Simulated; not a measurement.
The system is GaN.

```
Ga N
1.0
     3.18000    0.00000    0.00000
    -1.59000    2.75396    0.00000
     0.00000    0.00000    5.16600
Ga N
2 2
Direct
  0.66667 0.33333 0.50000
  0.33333 0.66667 0.00000
  0.66667 0.33333 0.87500
  0.33333 0.66667 0.37500
```

Base run:

| Property | Result |
| --- | --- |
| Program | unnamed code |
| Functional | PBEsol |
| Potentials or basis | all-electron LAPW, scalar-relativistic |
| Cutoff | 395 eV (chosen from the basis error) |
| Basis error allowed | 0.002 eV/atom |
| k mesh | 10 × 10 × 5 |
| Occupations | fermi-dirac, width 0.05 eV |
| Spin | no spin polarisation |

Its results: band gap on the k mesh 1.92 eV, direct; pressure 1.0 GPa; largest force 0.133 eV/Å.

Task: The run is repeated on the same cell with these changes: functional from PBEsol to r2SCAN. What comes out?

Result: Band gap on the k mesh 2.40 eV, direct; pressure 1.2 GPa; largest force 0.142 eV/Å.

r2SCAN gives the wider gap, since meta-GGAs in the generalised Kohn-Sham scheme recover part of the derivative discontinuity.

Wall times with 4 atoms in the input: PBEsol band structure, 12 s; r2SCAN band structure, 14 s. They ran on 2 threads of Intel Xeon 6975P-C (Granite Rapids). Each time covers all that its run computed. The hosts were shared with other jobs. The program was a development build.
